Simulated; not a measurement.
**Structures of NbP₂: which is lowest?**

Plane-wave DFT with scalar-relativistic PAW potentials, cutoff 420 eV, Γ-centred meshes chosen by cell and gap, Gaussian smearing with energies taken to zero width. Every cell was relaxed (cell and atoms) in a run of its own, within the symmetry of its start. Functional: PBEsol.

Relaxed structures (starts from databases or built by putting these elements on another compound's sites):
A. Cmc2_1, 6 atoms in the computed cell, a = 3.259 Å, b = 11.474 Å, c = 5.037 Å; sites (symmetry × multiplicity) Nb m.. × 4, P m.. × 4 + m.. × 4; start: built
B. C2/m, 6 atoms in the computed cell, a = 8.818 Å, b = 3.240 Å, c = 7.495 Å, β = 118.9°; sites (symmetry × multiplicity) Nb m × 4, P m × 4 + m × 4; start: database

Rank them by energy. Could pressure change the order?

| structure | group | E − E(lowest) (meV/atom) | V (Å³/atom) | gap on mesh (eV) |
| --- | --- | --- | --- | --- |
| B | C2/m | 0.0 | 15.62 | 0.00 |
| A | Cmc2_1 | 65 | 15.69 | 0.00 |

B is lowest, 65 meV/atom under A. The lowest is also the densest of these, so pressure wouldn't bring one of the others in at first order. Other structures may lie lower than all of these, and vibrations aren't counted.

Time and hardware: of two timed runs behind this (PBEsol cell relaxation; inputs of 6 atoms), the shorter took 90 s of wall time and the longer 1.8 min, on one thread of AMD EPYC 9R45 (Zen 5) or Intel Xeon 6975P-C (Granite Rapids). The hosts were shared, so the times are rough. The program was a development build.
